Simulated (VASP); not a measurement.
## MgSb: band structure with vdW-DF2

Crystal: MgSb.

```
Sb Mg
1.0
    -0.04071    2.97627    3.00523
     3.05824    0.03469    2.92983
     3.04595    2.88857    0.04699
Sb Mg
1 1
Direct
  0.50000 0.50000 0.50000
  0.00000 0.00000 0.00000
```

The cell comes from a database or a generator and needn't be the stable form of this composition.

The cell isn't the ideal one: cell strained at random at fixed volume.

- Program: VASP 6.6.1
- Task: band structure
- Functional: vdW-DF2
- Potentials or basis: VASP PAW PBE potentials, release 64 (Sb, Mg)
- Cutoff: 520 eV
- k mesh: 8 × 8 × 8
- Occupations: gaussian, width 0.05 eV
- Spin: no spin polarisation
- Further INCAR settings: ALGO = Fast; EDIFF = 1.00e-06; NBANDS = 10; ISYM = 0

- Band gap along the path: none (metal or under the smearing width)

Levels at the corners of the path, in eV from the Fermi level:
| point | band 1 | band 2 | band 3 | band 4 | band 5 |
| --- | --- | --- | --- | --- | --- |
| X | -8.66 | -4.46 | 0.29 | 0.41 | 3.80 |
| Γ | -10.20 | 0.62 | 1.11 | 1.18 | 3.20 |
| Y | -8.83 | -4.58 | 0.41 | 0.76 | 3.93 |
| L | -8.21 | -3.55 | -1.43 | -0.92 | 0.40 |
| Γ | -10.20 | 0.62 | 1.11 | 1.18 | 3.20 |
| Z | -8.75 | -4.51 | 0.23 | 0.68 | 3.65 |
| N | -8.16 | -3.54 | -1.42 | -1.03 | 0.34 |
| Γ | -10.20 | 0.62 | 1.11 | 1.18 | 3.20 |
| M | -8.44 | -3.59 | -1.24 | -0.69 | 0.67 |
| R | -8.64 | -4.43 | 0.26 | 0.36 | 3.74 |
| Γ | -10.20 | 0.62 | 1.11 | 1.18 | 3.20 |

Wall time 88 s on 1 thread of Intel(R) Xeon(R) 6975P-C (Granite Rapids) (shared host), peak memory 0.4 GiB.

Caveat: the log is that of the step along the path at fixed density, whose energy, stress, charges and moments have no meaning; spin-orbit coupling is left out, which moves the levels of the heavy elements.
